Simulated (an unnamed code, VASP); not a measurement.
## SiO2 in VASP and in the unnamed code

File INCAR:

```
SYSTEM = SiO2
ALGO = Normal
EDIFF = 1E-7
ENCUT = 520
GGA = PE
ISIF = 2
ISMEAR = -1
LASPH = .True.
LCHARG = .True.
LELF = .True.
LREAL = .False.
LVHAR = .True.
LWAVE = .False.
NBANDS = 34
NELM = 80
PREC = Accurate
SIGMA = 0.05
```

File KPOINTS:

```
k-points
0
Gamma
  6 6 5
  0 0 0
```

POSCAR

```
SiO2
1.0
    4.9149661767      0.0000000000      0.0000000000
   -2.4574830884      4.2564855678      0.0000000000
    0.0000000000      0.0000000000      5.4313011400
Si O
3 6
Direct
    0.4689114100      0.0000000000      0.3333333333
    0.0000000000      0.4689114100      0.6666666667
    0.5310885900      0.5310885900      0.0000000000
    0.8558288200      0.5866057100      0.8817756867
    0.7307768900      0.1441711800      0.5484423533
    0.4133942900      0.2692231100      0.2151090200
    0.1441711800      0.7307768900      0.4515576467
    0.5866057100      0.8558288200      0.1182243133
    0.2692231100      0.4133942900      0.7848909800
```

Contents of input.yaml:

```yaml
crystal:
  lattice:
    - [4.9149661767, 0.0, 0.0]
    - [-2.4574830884, 4.2564855678, 0.0]
    - [0.0, 0.0, 5.43130114]
  atoms:
    - { symbol: Si, position: [0.46891141, 0.0, 0.3333333333] }
    - { symbol: Si, position: [0.0, 0.46891141, 0.6666666667] }
    - { symbol: Si, position: [0.53108859, 0.53108859, 0.0] }
    - { symbol: O, position: [0.85582882, 0.58660571, 0.8817756867] }
    - { symbol: O, position: [0.73077689, 0.14417118, 0.5484423533] }
    - { symbol: O, position: [0.41339429, 0.26922311, 0.21510902] }
    - { symbol: O, position: [0.14417118, 0.73077689, 0.4515576467] }
    - { symbol: O, position: [0.58660571, 0.85582882, 0.1182243133] }
    - { symbol: O, position: [0.26922311, 0.41339429, 0.78489098] }
hamiltonian:
  xc: pbe
  pseudopotentials: { kind: paw }
kpoints:
  mp_grid: { grid: [6, 6, 5] }
scf:
  occupations: { method: fermi_dirac, width: 0.05 }
output:
  forces: true
  stress: true
  eigenvalues: true
```

The cell comes from a database or a generator and needn't be the stable form of this composition.

Alike in both runs: task single point; functional PBE; k mesh 6 × 6 × 5; occupations fermi-dirac, width 0.05 eV; no spin polarisation.

|  | VASP | unnamed code |
| --- | --- | --- |
| version | VASP 6.6.1 | unnamed code |
| potentials or method | VASP PAW PBE potentials, release 64 (Si, O) | unnamed-code PAW |
| plane-wave cutoff (eV) | 520 | 420 |
| valence electrons in the cell | 48 | 48 |

```tsv
	VASP	unnamed code	unnamed code less VASP
gap on the k mesh at the Fermi level (eV)	5.95	5.95	-0.002
least direct gap on the mesh (eV)	6.25	6.25	-0.005
pressure (GPa)	5.7	5.5	-0.16
largest component of the traceless stress (GPa)	0.11	0.14	+0.022
rms of the force components (eV/Å)	0.132	0.134	+0.0023
```

Atom by atom the forces differ by 0.006 eV/Å (rms over components).

Caveats: an odd mesh through Γ misses points on the zone boundary, where band edges often lie (VASP); odd divisions of the mesh miss points on the zone boundary, where band edges often lie, so the gap on the mesh can be too wide (unnamed code); the pressure holds a Pulay correction of +0.6 GPa for the finite cutoff (unnamed code).

How long it took:

- unnamed code: 2.4 s of wall time on 4 threads of an Arm Neoverse V1, started by `dft run input.yaml --threads 4 --pin off --max-ram 11264MiB --backend cpu --events-out ev --progress --plain --runs-dir out`.

Each time is that of a single run on a shared host, so it is rough. A run may also have computed things that aren't shown. The unnamed code was a development build. These times show the scale of the cost.
